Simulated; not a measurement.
# Cu across functionals

```yaml
crystal:
  lattice:
    - [0.00000, 1.80750, 1.80750]
    - [1.80750, 0.00000, 1.80750]
    - [1.80750, 1.80750, 0.00000]
  atoms:
    - { symbol: Cu, position: [0.00000, 0.00000, 0.00000] }
```

The cell is COD entry 5000216, as deposited and not checked against the literature; nothing was relaxed.

One fixed cell is solved with several functionals by all-electron LAPW, scalar-relativistically. A positive pressure means that the functional wants a larger cell.

Numerical set-up: a Γ-centred 19×19×19 k mesh, Fermi–Dirac smearing of 0.08 eV, basis error target 0.25 meV/atom, no spin polarisation.

```json
{"setting": "PBE", "P (GPa)": "?", "lowest level at Γ above −25 eV, from the valence-band top or, without a gap, the Fermi level (eV)": "-9.45"}
{"setting": "LDA", "P (GPa)": "?", "lowest level at Γ above −25 eV, from the valence-band top or, without a gap, the Fermi level (eV)": "-9.45"}
{"setting": "PBEsol", "P (GPa)": "-6.54", "lowest level at Γ above −25 eV, from the valence-band top or, without a gap, the Fermi level (eV)": "-9.48"}
{"setting": "r²SCAN", "P (GPa)": "-4.92", "lowest level at Γ above −25 eV, from the valence-band top or, without a gap, the Fermi level (eV)": "-9.77"}
```

**Question.** Fill in "P (GPa)" for the row "PBE".

**Answer.** 1.69.

**Question.** Fill in "P (GPa)" for the row "LDA".

**Answer.** -12.62.

Run times: 4 timed runs behind this needed 25 to 33 s of wall time each, on one thread of Intel Xeon Platinum 8259CL (Skylake/Cascade Lake), where recorded. Launch command: `dft run input.yaml --threads 1 --pin off --max-ram 2048MiB --backend cpu --events-out ev --progress --plain --runs-dir out`. Some hosts were shared, so the times are rough. The program was a development build.
